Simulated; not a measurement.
Cu3Pd: the effect of functional

Cu3Pd:

```
Pd Cu
1.0
     3.73856    0.00000    0.00000
     0.00000    3.73856    0.00000
     0.00000    0.00000    3.73856
Pd Cu
1 3
Cartesian
  0.0000 0.0000 0.0000
  1.8693 1.8693 0.0000
  1.8693 0.0000 1.8693
  0.0000 1.8693 1.8693
```

The cell isn't the ideal one: volume scaled by 1.04.

Alike in all runs:

| Property | Result |
| --- | --- |
| Program | unnamed code |
| Task | single point |
| Potentials or basis | all-electron LAPW, scalar-relativistic |
| Basis error allowed | 0.002 eV/atom |
| k mesh | 7 × 7 × 7 |
| Occupations | fermi-dirac, width 0.05 eV |
| Spin | no spin polarisation |

| functional | cutoff | pressure (GPa) |
| --- | --- | --- |
| LDA | 261 eV (chosen from the basis error) | -15.6 |
| PBEsol | 262 eV (chosen from the basis error) | -10.0 |
| r2SCAN | 261 eV (chosen from the basis error) | ? |

Problem. What does the run with functional r2SCAN give?

Solution. Pressure -7.7 GPa.

Wall-clock times with 4 atoms in the input: LDA single point, 9.7 s; PBEsol single point, 10 s; r2SCAN single point, 17 s. They ran on 2 threads of Intel Xeon Platinum 8488C (Sapphire Rapids). This isn't a like-for-like benchmark. The hosts were shared, and the program was a development build.
